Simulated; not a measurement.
# Single run: Zr₃Cu₄Si₂

Run with:

```bash
dft run input.yaml --threads 1 --pin off --max-ram 2560MiB --backend cpu --events-out ev --progress --plain --runs-dir out
```

input.yaml:

```yaml
crystal:
  lattice:
    - [3.198009, 5.53911, 0.0]
    - [-3.198009, 5.53911, 0.0]
    - [0.0, 0.0, 3.995002]
  atoms:
    - { symbol: Cu, position: [0.0, 0.0, 0.5] }
    - { symbol: Cu, position: [0.249, 0.751, 0.0] }
    - { symbol: Cu, position: [0.751, 0.0, 0.0] }
    - { symbol: Cu, position: [0.0, 0.249, 0.0] }
    - { symbol: Si, position: [0.3333, 0.3334, 0.0] }
    - { symbol: Si, position: [0.6667, 0.6666, 0.0] }
    - { symbol: Zr, position: [0.58, 0.42, 0.5] }
    - { symbol: Zr, position: [0.42, 0.0, 0.5] }
    - { symbol: Zr, position: [0.0, 0.58, 0.5] }
  symmetry: { tolerance: 0.0003 }
kpoints:
  mp_grid: { grid: [0, 3, 5], shift: [0, 0, 0] }
magnetization:
  spin_polarized: false
scf:
  occupations: { method: gaussian, width: 0.1056 }
  max_iter: 80
hamiltonian:
  pseudopotentials: { kind: paw }
  xc: pbe
basis:
  ecutwfc: 420
output:
  forces: true
  stress: true
  eigenvalues: true
```

Origin of the cell: a database entry, scaled a little.

Output:

```
Error: invalid value for `kpoints.mp_grid.grid`: each dimension must be in 1..=255
```

Question: What is wrong with this input?

Answer: It holds a mesh with a zero: `kpoints.mp_grid.grid` typed as [0, 3, 5]. The program refused the input.

Cost: the run behind this (9 atoms in its input) lasted 0.06 s of wall time on one thread of Intel Xeon 6975P-C (Granite Rapids). The host was shared with other jobs. The program was a development build.
